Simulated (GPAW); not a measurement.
# ZrS (Fm-3m) in GPAW: further runs

The runs below take ZrS through single point, electrostatic potential, with optPBE-vdW, revTPSS+U.

All numbers are computed with GPAW 26.7.0; they aren't measurements. Logs are shortened: lines on timing, memory, paths and dates and some standing lists are left out, and cuts for length are marked. The log counts tension as positive stress, the text compression.

### Step 1. The undisturbed crystal

The structure is cubic, space group Fm-3m (No. 225). The conventional cell has a = 5.250 Å, b = 5.250 Å, c = 5.250 Å, α = 90.00°, β = 90.00°, γ = 90.00°. Zr (site symmetry m-3m) has 6 S at 2.62 Å as nearest neighbours. S (site symmetry m-3m) is surrounded by 6 Zr at 2.62 Å.

### Step 2. Single point, optPBE-vdW, collinear spin, random start (cell strained at random at fixed volume)

Input file run.py:

```python
from ase.dft.bandgap import bandgap
from ase.io import read, write
from ase.units import Bohr
from gpaw import GPAW, PW
from gpaw.elf import elf_from_dft_calculation

atoms = read('ZrS.xyz')
atoms.set_initial_magnetic_moments([0.31, 0.0])

calc = GPAW(mode=PW(600),
            xc={'name': 'optPBE-vdW', 'backend': 'libvdwxc'},
            kpts={'size': (8, 7, 8), 'gamma': True},
            occupations={'name': 'fermi-dirac', 'width': 0.05, 'fixmagmom': True},
            nbands=19,
            maxiter=75,
            txt='gpaw.txt')
atoms.calc = calc
energy = atoms.get_potential_energy()
forces = atoms.get_forces()
calc.write('gs.gpw')
write('result.traj', atoms)
print(f'Energy: {energy:.6f} eV')
print('Forces (eV/A):')
print(forces.round(4))
print('Moments:', calc.get_magnetic_moments().round(3))
print('Fermi levels:', calc.get_fermi_levels().round(4), 'eV')

# fields on the real-space grid
write('density.cube', atoms, data=calc.get_pseudo_density() * Bohr**3)
write('potential.cube', atoms, data=calc.get_electrostatic_potential())
write('spin.cube', atoms, data=(calc.get_pseudo_density(spin=0) - calc.get_pseudo_density(spin=1)) * Bohr**3)
write('elf.cube', atoms, data=elf_from_dft_calculation(calc).data)
```

Input file ZrS.xyz:

```xyz
2
Lattice="0.0665260000 2.6260240000 2.5084440000 2.7151820000 -0.0227800000 2.5977500000 2.6818300000 2.6819780000 0.0105720000" Properties=species:S:1:pos:R:3 pbc="T T T"
Zr     0.0000000000      0.0000000000      0.0000000000
S      2.7317690000      2.6426110000      2.5583830000
```

Potentials or basis: GPAW PAW data sets (gpaw-data 1.2.1), pw.

Started as:

```sh
$ OMP_NUM_THREADS=1 python run.py
```

gpaw.txt:

```text
__  _  _
 | _ |_)|_||  |
 |__||  | ||/\| - 26.7.0

Input parameters:
  mode=PW(ecut=600.0),
  kpts=MonkhorstPack(size=(8, 7, 8), gamma=True),
  maxiter=75,
  nbands=19,
  occupations=Occupations(name='fermi-dirac', width=0.05, fixmagmom=True),
  xc=XC(name='optPBE-vdW', backend='libvdwxc')

Diagonalizing LCAO Hamiltonian
Converting LCAO to pw mode

                S

       Zr

Atoms  # Å, Bohr magnetons
|   | symbol |        x |        y |        z |    initial magnetic moments |
|---|--------|----------|----------|----------|-----------------------------|
| 0 |     Zr | 0.000000 | 0.000000 | 0.000000 | ( 0.0000,  0.0000,  0.3100) |
| 1 |      S | 2.731769 | 2.642611 | 2.558383 | ( 0.0000,  0.0000,  0.0000) |

Unit cell  # Å
| periodic |        x |         y |        z |  lengths |    angles |
|----------|----------|-----------|----------|----------|-----------|
|      yes | 0.066526 |  2.626024 | 2.508444 | 3.632178 | 59.433268 |
|      yes | 2.715182 | -0.022780 | 2.597750 | 3.757797 | 58.256453 |
|      yes | 2.681830 |  2.681978 | 0.010572 | 3.792800 | 60.904161 |

Number of symmetries: 2
Symmetry operations  # r_c * U_cc + t_c -> r_c
|   | kind |            matrix            |
|---|------|------------------------------|
| 0 |  E   |  1, 0, 0,  0, 1, 0,  0, 0, 1 |
| 1 |  i   | -1, 0, 0,  0,-1, 0,  0, 0,-1 |

BZ-sampling:
  Number of BZ points: 448
  Number of IBZ points: 226

  Monkhorst-Pack size: [8, 7, 8]
  Monkhorst-Pack shift: [0.0625, 0.0, 0.0625]

K-points  # in reciprocal-cell coordinates
|     |                                coordinates |     weight |
|-----|--------------------------------------------|------------|
|   0 | (  0.00000000,   0.00000000,   0.00000000) | 0.00223214 |
|   1 | (  0.00000000,   0.00000000,   0.12500000) | 0.00446429 |
|   2 | (  0.00000000,   0.00000000,   0.25000000) | 0.00446429 |
|   3 | (  0.00000000,   0.00000000,   0.37500000) | 0.00446429 |
|   4 | (  0.00000000,   0.00000000,   0.50000000) | 0.00223214 |
|   5 | (  0.00000000,   0.14285714,  -0.37500000) | 0.00446429 |
|   6 | (  0.00000000,   0.14285714,  -0.25000000) | 0.00446429 |
|   7 | (  0.00000000,   0.14285714,  -0.12500000) | 0.00446429 |
|   8 | (  0.00000000,   0.14285714,   0.00000000) | 0.00446429 |
|   9 | (  0.00000000,   0.14285714,   0.12500000) | 0.00446429 |
| ... |                                            |            |
| 225 | (  0.50000000,   0.42857143,   0.50000000) | 0.00446429 |

Plane wave coefficients: 1222
Cutoff: 600.0 eV

Spin-components: 2 (collinear spins)
Bands:           19
Projectors:      11
Spin-degeneracy: 1
Datatype:        complex128

Density:
  Valence electrons: 18.0
  Components: 2
  Grid points: [21 24 24]
  Charge: 0.0  # |e|

Potential:
  Grid points: [21 24 24]

species:
  Zr:
    name:    Zirconium
    Z:       40.0
    valence: 12
    core:    28
    charge:  0.0  # [|e|]
    compensation charges:
      type: gauss
      rc: 0.40  # [Å]
      lmax: 2
    cutoffs:
      filter: 2.39  # [Å]
      core: 1.59  # [Å]
    projectors
    | kind |    occ | energy [eV] | rcut [Å] |
    |------|--------|-------------|----------|
    |   4s |  2.000 |     -54.478 |    1.323 |
    |   5s |  2.000 |      -4.438 |    1.323 |
    |   4p |  6.000 |     -32.467 |    1.334 |
    |   5p |  0.000 |      -1.470 |    1.334 |
    |   4d |  2.000 |      -3.600 |    1.244 |
    |    d |        |      23.611 |    1.244 |

    Using partial waves for Zr as LCAO basis

  S:
    name:    Sulfur
    Z:       16.0
    valence: 6
    core:    10
    charge:  0.0  # [|e|]
    compensation charges:
      type: gauss
      rc: 0.24  # [Å]
      lmax: 2
    cutoffs:
      filter: 1.77  # [Å]
      core: 1.66  # [Å]
    projectors
    | kind |    occ | energy [eV] | rcut [Å] |
    |------|--------|-------------|----------|
    |   3s |  2.000 |     -17.254 |    0.974 |
    |   3p |  4.000 |      -7.008 |    0.979 |
    |    s |        |       9.957 |    0.974 |
    |    p |        |      20.203 |    0.979 |
    |    d |        |       0.000 |    0.900 |

    Using partial waves for S as LCAO basis

Reference energy: -108751.191133  # eV

eigensolver:
  PPCG
  Converge bands: occupied
  niter=2

density mixing:
  MSR1-Mixer
  Pratt-step length: 0.05
  Maximum mixing coefficient: 0.75
  Old densities: 10
  SVD Regularization: 0.005
  Good broyden scale: 1.0
  Trust region scale: 1.0
  Backstep threshold: 4.0
  History deletion threshold: 6.0
  Fourier metric: weight=20.0, sigma=0.015

occupation numbers:
  Fixed magnetic moment: 0.310
  Fermi-Dirac:
    width: 0.0500  # eV

poisson solver:
  ecut: 4800.0  # eV

xc functional:
  name: vdW-optPBE with libvdwxc
  Mode: serial
  Semilocal: GGA_X_OPTPBE_VDW+LDA_C_PW with 2 nearest neighbor stencil
  Corresponding non-local functional: vdW-DF
  Local blocksize: 42 x 48 x 48
  PAW datasets: PBE

convergence criteria:
- Maximum [total energy] change in last 3 cyles: 0.0005 eV / valence electron
- Maximum integral of absolute [dens]ity change: 0.0001 electrons / valence electron
- Maximum integral of absolute [eigenst]ate change: 4e-08 eV^2 / valence electron
maximum number of iterations: 75

SCF iterations
|iter     | |      energy | eigst |  dens |  magmom |
|---------|-|-------------|-------|-------|---------|
|iter:   1| |  -40.937791 | +0.28 |       |  +0.3099|
|iter:   2| |  -40.917499 | -1.78 | -1.29 |  +0.3099|
|iter:   3| |  -40.828710 | -1.89 | -1.34 |  +0.3100|
|iter:   4| |  -40.834983 | -3.26 | -1.84 |  +0.3100|
|iter:   5| |  -40.837277c| -3.48 | -2.14 |  +0.3100|
|iter:   6| |  -40.837291c| -5.35 | -3.16 |  +0.3100|
|iter:   7| |  -40.837293c| -6.35 | -3.69 |  +0.3100|
|iter:   8| |  -40.837294c| -6.99 | -4.05c|  +0.3100|
|iter:   9| |  -40.837294c| -8.02c| -4.80c|  +0.3100|

Converged in 9 steps
Energy contributions relative to reference atoms: (reference = -108751.191133)

Energy contributions:
  Kinetic:          15.811384
  Coulomb:         -14.898873
  Zero:              0.246489
  External:          0.000000
  Xc:              -41.990953
  Entropy:          -0.010683
  Spinorbit:         0.000000
  ----------------------------
  Free energy:     -40.842635
  Extrapolated:    -40.837294

dipole moment: (-19.871970, -19.223399, -18.610691)  # |e|*Ang

Total magnetic moment: (0.000000, 0.000000, 0.310000)

Local magnetic moments
|        x |        y |        z |
|----------|----------|----------|
| 0.000000 | 0.000000 | 0.170166 |  # Zr   0
| 0.000000 | 0.000000 | 0.009334 |  # S    1

Fermi levels: 11.408, 11.124
Eigenvalues  # (at kpt = [0.000, 0.000, 0.000])
| band index |      eig [eV] | occ [0-1] |      eig [eV] | occ [0-1] |
|------------|---------------|-----------|---------------|-----------|
|          0 |       -38.887 |     1.000 |       -38.771 |     1.000 |
|        ... |               |           |               |           |
|          5 |         7.564 |     1.000 |         7.600 |     1.000 |
|          6 |         7.606 |     1.000 |         7.645 |     1.000 |
|          7 |         7.854 |     1.000 |         7.887 |     1.000 |
|          8 |         9.642 |     1.000 |         9.804 |     1.000 |
|          9 |         9.663 |     1.000 |         9.830 |     1.000 |
|         10 |        10.269 |     1.000 |        10.475 |     1.000 |
|         11 |        10.489 |     1.000 |        10.641 |     1.000 |
|         12 |        10.575 |     1.000 |        10.717 |     1.000 |
|         13 |        13.350 |     0.000 |        13.481 |     0.000 |
|         14 |        18.645 |     0.000 |        18.794 |     0.000 |
|         15 |        22.838 |     0.000 |        22.934 |     0.000 |
|         16 |        23.402 |     0.000 |        23.482 |     0.000 |
|         17 |        23.446 |     0.000 |        23.530 |     0.000 |
|         18 |        27.066 |     0.000 |        27.138 |     0.000 |

No gap
No difference between direct/indirect transitions

Forces  # eV/Ang
|       x |       y |       z |
|---------|---------|---------|
| 0.00000 | 0.00000 | 0.00000 |  # Zr   0
| 0.00000 | 0.00000 | 0.00000 |  # S    1

# Writing to gs.gpw (mode='')
```

Wall time 3.8 min (1 thread of Arm Neoverse V1, shared host); peak memory 0.42 GiB.

What came out:

```yaml
Free_energy: -40.8426 eV
Net_moment: 0.31 μB per cell
Site_moments: Zr +0.17; S +0.01 μB
```

Caveat: the gap line of the log is wrong at fixed moment; the PAW data sets were made with another functional, which shifts forces and pressure a little; the total moment is fixed, so each spin has its own Fermi level.

### Step 3. Electrostatic potential, revTPSS+U (atoms moved at random, drawn with an rms of 0.05 Å)

Input file run.py:

```python
from ase.dft.bandgap import bandgap
from ase.io import read, write
from ase.units import Bohr, GPa
from gpaw import GPAW, PW
from gpaw.elf import elf_from_dft_calculation

atoms = read('ZrS.xyz')

calc = GPAW(mode=PW(600),
            xc='MGGA_X_REVTPSS+MGGA_C_REVTPSS',
            kpts={'size': (5, 5, 5), 'gamma': True},
            occupations={'name': 'fermi-dirac', 'width': 0.05},
            setups={'S': 'v3', 'Zr': ':d,3.5'},
            nbands=-20,
            convergence={'density': 1e-05, 'energy': 1e-05},
            maxiter=60,
            txt='gpaw.txt')
atoms.calc = calc
energy = atoms.get_potential_energy()
forces = atoms.get_forces()
stress = atoms.get_stress()
calc.write('gs.gpw')
write('result.traj', atoms)
print(f'Energy: {energy:.6f} eV')
print('Forces (eV/A):')
print(forces.round(4))
print('Stress (GPa):', (stress / GPa).round(3))
print('Fermi level:', round(calc.get_fermi_level(), 4), 'eV')
print(f'Gap: {bandgap(calc)[0]:.4f} eV, direct: {bandgap(calc, direct=True)[0]:.4f} eV')

# fields on the real-space grid
write('density.cube', atoms, data=calc.get_pseudo_density() * Bohr**3)
write('potential.cube', atoms, data=calc.get_electrostatic_potential())
write('elf.cube', atoms, data=elf_from_dft_calculation(calc).data)
```

Input file ZrS.xyz:

```xyz
2
Lattice="0.0000000000 2.6250000000 2.6250000000 2.6250000000 0.0000000000 2.6250000000 2.6250000000 2.6250000000 0.0000000000" Properties=species:S:1:pos:R:3 pbc="T T T"
Zr     0.0000656250     -0.0235725000      0.0542613750
S      2.5905731250      2.6157836250      2.6113342500
```

Potentials or basis: GPAW PAW data sets (gpaw-data 1.2.1), newer versions, pw.

Started as:

```sh
$ OMP_NUM_THREADS=1 python run.py
```

Run time: 4.4 min. Hardware: 1 thread of Arm Neoverse V1, shared host; peak memory 0.39 GiB.

Results (log left out):

```
Free energy            : -0.0628 eV
Pressure               : 1.0 GPa
Largest force          : 0.580 eV/Å
Band gap on the k mesh : none (metal or under the smearing width)
```

Forces on the atoms (eV/Å):
```
Zr  -0.260  0.113 -0.506
S    0.260 -0.113  0.506
```

Stress tensor (GPa, compression positive):
```
 0.77  0.03 -0.26
 0.03  0.62  0.10
-0.26  0.10  1.71
```

Levels at points of the mesh, in eV from the Fermi level:
| k point | band 5 | band 6 | band 7 | band 8 | band 9 | band 10 | band 11 | band 12 | band 13 | band 14 |
| --- | --- | --- | --- | --- | --- | --- | --- | --- | --- | --- |
| (0.00, 0.00, 0.00) | -16.63 | -4.12 | -4.12 | -4.11 | -1.51 | -1.47 | -1.45 | -0.24 | -0.22 | 1.31 |

Caveat: the k mesh is coarse (spacing up to 0.41 Å⁻¹), so the values aren't converged; the PAW data sets were made with another functional, which shifts forces and pressure a little; U without spin polarisation on a metal has little footing.

### Step 4. For comparison

An earlier run on the cell as given: functional PBE; potentials or basis GPAW PAW data sets (gpaw-data 1.2.1); cutoff 600 eV; basis pw; k mesh 9 × 9 × 9; occupations fermi-dirac, width 0.05 eV; no spin polarisation.

* Pressure: -2.3 GPa
* Band gap on the k mesh: none (metal or under the smearing width)

### Step 5. Summary

```csv
task,level,potentials or basis,spin,U,fixed moment (μB),cell,k mesh,convergence,maxiter,U projector left unscaled,data set,other keys,mesh quality,gap on the mesh (eV),pressure (GPa)
single point,optPBE-vdW,"GPAW PAW data sets (gpaw-data 1.2.1), pw","collinear, random start",-,0.31,cell strained at random at fixed volume,8 × 7 × 8,default,75,-,-,"several, not listed",not flagged,-,-
electrostatic potential,revTPSS+U,"GPAW PAW data sets (gpaw-data 1.2.1), newer versions, pw",off,Zr d U = 3.5 eV,-,"atoms moved at random, drawn with an rms of 0.05 Å",5 × 5 × 5,-,60,no,S v3,"several, not listed",coarse,none,1.0
single point,PBE,"GPAW PAW data sets (gpaw-data 1.2.1), pw",off,-,-,as given,9 × 9 × 9,-,150,-,-,-,not flagged,none,-2.3
```

Alike in all rows: cutoff (eV) 600; smearing fermi-dirac 0.05 eV.

Caveats: some runs use coarse meshes; the PAW data sets were made with another functional, which shifts forces and pressure a little (some runs); the total moment is fixed, so each spin has its own Fermi level (some runs); U without spin polarisation on a metal has little footing (some runs).

Absolute energies hang on the potentials; compare differences alone.
